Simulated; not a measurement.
What does the program print for the nuclei with this input?

The cell is a computed structure from the Materials Project (it need not be an observed phase), atoms as given.

```yaml
crystal:
  lattice:
    - [6.0441233993, -3.13886738, 0.0]
    - [6.0441233993, 3.13886738, 0.0]
    - [-2.4784688864, 0.0, 11.953413597]
  atoms:
    - { symbol: Rb, position: [0.10661103, 0.89338897, 0.25] }
    - { symbol: Rb, position: [0.89338897, 0.10661103, 0.75] }
    - { symbol: Nb, position: [0.5, 0.0, 0.0] }
    - { symbol: Nb, position: [0.0, 0.5, 0.5] }
    - { symbol: Cl, position: [0.52514338, 0.31592252, 0.10549533] }
    - { symbol: Cl, position: [0.47485662, 0.68407748, 0.89450467] }
    - { symbol: Cl, position: [0.68407748, 0.47485662, 0.39450467] }
    - { symbol: Cl, position: [0.31592252, 0.52514338, 0.60549533] }
    - { symbol: Cl, position: [0.62869243, 0.7995352, 0.16473365] }
    - { symbol: Cl, position: [0.37130757, 0.2004648, 0.83526635] }
    - { symbol: Cl, position: [0.2004648, 0.37130757, 0.33526635] }
    - { symbol: Cl, position: [0.7995352, 0.62869243, 0.66473365] }
    - { symbol: Cl, position: [0.20576952, 0.0915052, 0.5365756] }
    - { symbol: Cl, position: [0.79423048, 0.9084948, 0.4634244] }
    - { symbol: Cl, position: [0.9084948, 0.79423048, 0.9634244] }
    - { symbol: Cl, position: [0.0915052, 0.20576952, 0.0365756] }
kpoints:
  mp_grid: { grid: [5, 5, 3] }
scf:
  occupations: { method: fermi_dirac, width: 0.02 }
hamiltonian:
  xc: r2scan
  pseudopotentials: { kind: paw, frozen_core: stored }
output:
  forces: true
  stress: true
  populations: true
  efg: { quadrupole_moments_barn: { Rb: 0.1335, Nb: -0.32, Cl: -0.08112 } }
```

```sh
dft run input.yaml --threads 1 --pin off --max-ram 3072MiB --backend cpu --events-out ev --progress --plain --runs-dir out
```

Of the output, the block on the nuclei alone is shown; the set-up, the SCF iterations, energies, forces and stress are cut. One atom of each set with nearly equal values is shown.

```
--- PAW observables at the nuclei: V_zz in 10²¹ V/m², potentials from the cell's mean, atoms counted from 1 ---
  atom   1  Rb V_zz =    -0.275482   η = 0.1223   by run symmetry: allowed   C_q = -0.8893 MHz
            electrostatic potential = -5302.921094 V   contact ρ = none
  atom   3  Nb V_zz =    -0.248083   η = 0.3245   by run symmetry: allowed   C_q = +1.9196 MHz
            electrostatic potential = -6125.189412 V   contact ρ = none
  atom   5  Cl V_zz =    +8.048893   η = 0.1462   by run symmetry: allowed   C_q = -15.7877 MHz
            electrostatic potential = -1772.821062 V   contact ρ = none
  atom   9  Cl V_zz =    +7.537451   η = 0.2792   by run symmetry: allowed   C_q = -14.7845 MHz
            electrostatic potential = -1772.791493 V   contact ρ = none
  atom  13  Cl V_zz =    +7.301835   η = 0.1616   by run symmetry: allowed   C_q = -14.3224 MHz
            electrostatic potential = -1772.776914 V   contact ρ = none
```

Hardware: 1 thread of AMD EPYC 9R45 (Zen 5) (x86_64; 16 cores open to the job, memory cap 3.0 GiB, no GPU), a shared host with a load of 0.3 a core. Wall time 42 s, CPU time 42 s, peak memory 2 GiB.

Without spin–orbit coupling (the program notes it for Nb and Rb) the gradients can shift by some per cent, and by up to a factor of two, as the program warns.
